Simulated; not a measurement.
BiPbO2I (I4mm) from a database structure, relaxed with r2SCAN+rVV10, was run under altered settings. All numbers are computed, without spin polarisation but where a row says otherwise.

```yaml
crystal:
  lattice:
    - [-2.00836, 2.00836, 6.84117]
    - [2.00836, -2.00836, 6.84117]
    - [2.00836, 2.00836, -6.84117]
  atoms:
    - { symbol: Bi, position: [0.33452, 0.33452, 0.00000] }
    - { symbol: Pb, position: [0.66019, 0.66019, 0.00000] }
    - { symbol: I, position: [0.99203, 0.99203, 0.00000] }
    - { symbol: O, position: [0.75663, 0.25663, 0.50000] }
    - { symbol: O, position: [0.25663, 0.75663, 0.50000] }
```

The base run's other keys:
```yaml
kpoints:
  mp_grid: { grid: [6, 6, 6] }
hamiltonian:
  xc: pbesol
scf:
  occupations: { method: fixed }
  n_extra_bands: 5
```

It takes 7 iterations with 2171 plane waves at 420 eV and 30 k points, and leaves a mean stress of -0.24 GPa. The gap over this mesh is 1.702 eV. It ran on 4 threads of Arm Neoverse V2, with other jobs on the host.

Outcomes, with energy and stress as changes against the base:
```tsv
setting	outcome	ΔF (meV/atom)	Δ mean stress (GPa)	gap on the mesh (eV)	iterations	wall time
kpoints.mp_grid.shift: [0.5, 0.5, 0.5]	converged	0.0	0.00	1.733	7	3.2 s
kpoints.mp_grid.grid: [2, 2, 2]	converged	+62	+0.92	1.689	7	0.6 s
scf.mixing.ndim: 2	converged	0.0	0.00	1.702	11	3.7 s
accuracy: low	converged	0.0	0.00	1.702	7	3 s
basis.ecutrho_ratio: 8	converged	0.0	0.00	1.702	7	3.2 s
basis.xc_grid: 1	converged	0.0	0.00	1.702	7	3 s
scf.occupations: methfessel_paxton 0.05	converged	0.0	0.00	1.702	7	3.2 s
basis.xc_grid: 3	converged	0.0	0.00	1.702	7	3.3 s
kpoints.mp_grid.grid: [4, 4, 4]	converged	+4.5	+0.07	1.791	7	1.6 s
basis.ecutwfc: 200	converged, warned	+6936	-1.49	1.690	8	1.3 s
scf.mixing.ndim: 30	converged	0.0	0.00	1.702	8	3.2 s
basis.ecutwfc: 120	converged, warned	+125290	+8.30	none	11	1.3 s
```
A dash marks a value that wasn't obtained or can't be compared. Stress is positive in compression. The base took 3.1 s.

- kpoints.mp_grid.grid: [2, 2, 2]. The free energy moves by +62 meV an atom, the mean stress by +0.92 GPa and the gap on the mesh by -0.013 eV (to 1.689). The mesh is too coarse.
- kpoints.mp_grid.grid: [4, 4, 4]. The free energy moves by +4.5 meV an atom, the mean stress by +0.07 GPa and the gap on the mesh by +0.088 eV (to 1.791). The gap changes mostly because other points are sampled; a mesh that misses a band edge overestimates it. The mesh is too coarse.
- basis.ecutwfc: 200. 739 plane waves in place of 2171. The free energy moves by +6936 meV an atom, the mean stress by -1.49 GPa and the gap on the mesh by -0.012 eV (to 1.690). The basis is too small: these are errors of the cutoff. Warned: cutoff below recommended.
- basis.ecutwfc: 120. 321 plane waves in place of 2171. The free energy moves by +125290 meV an atom, the mean stress by +8.30 GPa and the gap on the mesh by -1.860 eV (no gap is left). The basis is too small: these are errors of the cutoff. Warned: band overlap at count, cutoff below recommended, metallic iterate.

Within 1 meV an atom, 0.1 GPa and 0.005 eV of the base stay: scf.mixing.ndim: 2; accuracy: low; basis.ecutrho_ratio: 8; basis.xc_grid: 1; scf.occupations: methfessel_paxton 0.05; basis.xc_grid: 3; scf.mixing.ndim: 30.

Spin-orbit coupling is left out; in compounds of Pb, Bi, Tl or Hg it can lower a gap by up to about 1 eV, split its edges or invert the bands.
